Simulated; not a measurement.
TiAl: the effect of functional

The system is TiAl.

```
CELL_PARAMETERS angstrom
3.20012 0.00000 0.00000
0.00000 3.20012 0.00000
0.00000 0.00000 3.20012
ATOMIC_POSITIONS crystal
Ti 0.00000 0.00000 0.00000
Al 0.50000 0.50000 0.50000
```

The cell comes from a database or a generator and needn't be the stable form of this composition.

The cell isn't the ideal one: volume scaled by 1.02.

Alike in all runs:

| Property | Result |
| --- | --- |
| Program | unnamed code |
| Task | single point |
| Potentials or basis | all-electron LAPW, scalar-relativistic |
| Basis error allowed | 0.001 eV/atom |
| k mesh | 8 × 8 × 8 |
| Occupations | fermi-dirac, width 0.05 eV |
| Spin | no spin polarisation |

```csv
functional,cutoff,pressure (GPa)
LDA,202 eV (chosen from the basis error),?
PBEsol,201 eV (chosen from the basis error),-4.5
r2SCAN,201 eV (chosen from the basis error),-2.9
```

What does the run with functional LDA give?

Pressure -7.8 GPa.

Wall time of the runs with 2 atoms in the input: PBEsol single point, 17 s; r2SCAN single point, 17 s; LDA single point, 18 s. They ran on one thread of Intel Xeon at 2.5 GHz (Skylake/Cascade Lake). This isn't a like-for-like benchmark. The hosts were shared, so the times are rough. The program was a development build.
